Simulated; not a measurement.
Space group Immm (No. 71). a = 3.026 Å, b = 3.790 Å, c = 9.267 Å, α = 90.00°, β = 90.00°, γ = 90.00°
```json
{"atom": "Li", "site": "4i", "symmetry": "mm2", "x": "0.5000", "y": "0.5000", "z": "0.8014"}
{"atom": "Pd", "site": "2a", "symmetry": "mmm", "x": "0.0000", "y": "0.0000", "z": "0.0000"}
{"atom": "O", "site": "4j", "symmetry": "mm2", "x": "0.0000", "y": "0.5000", "z": "0.6503"}
```

Equation of state of this Li₂PdO₂ structure (not necessarily the ground state), with shape and atoms relaxed at each volume where symmetry leaves them free. Computed with DFT PBE, scalar-relativistic, plane waves, PAW.

Cutoff 420 eV; k points 12×12×12 on the computed 5-atom cell (Γ-centred); Gaussian smearing, width 0.02 eV; no spin polarisation.

```csv
V (Å³/atom),E − E(largest V) (meV/atom),P (GPa),gap on mesh (eV)
9.353,29.11,15.12,1.40
9.672,3.89,10.36,1.36
9.991,-12.62,6.33,1.32
10.310,-21.72,2.90,1.28
10.629,-24.54,0.00,1.23
10.948,-22.03,-2.47,1.18
11.267,-15.05,-4.54,1.14
11.692,0.00,-6.78,1.09
```

Task: Fit a third-order Birch–Murnaghan equation to E(V).

Result: V0 = 10.63 Å³/atom, B0 = 88 GPa, B0' = 4.5.

Wall time of the runs with 5 atoms in the input, where recorded: PBE cell relaxation, 59 s; PBE fixed-volume relaxation (7 runs), 56 to 97 s each. They ran on one thread (processor not recorded). Each time covers all that its run computed. The program was a development build.
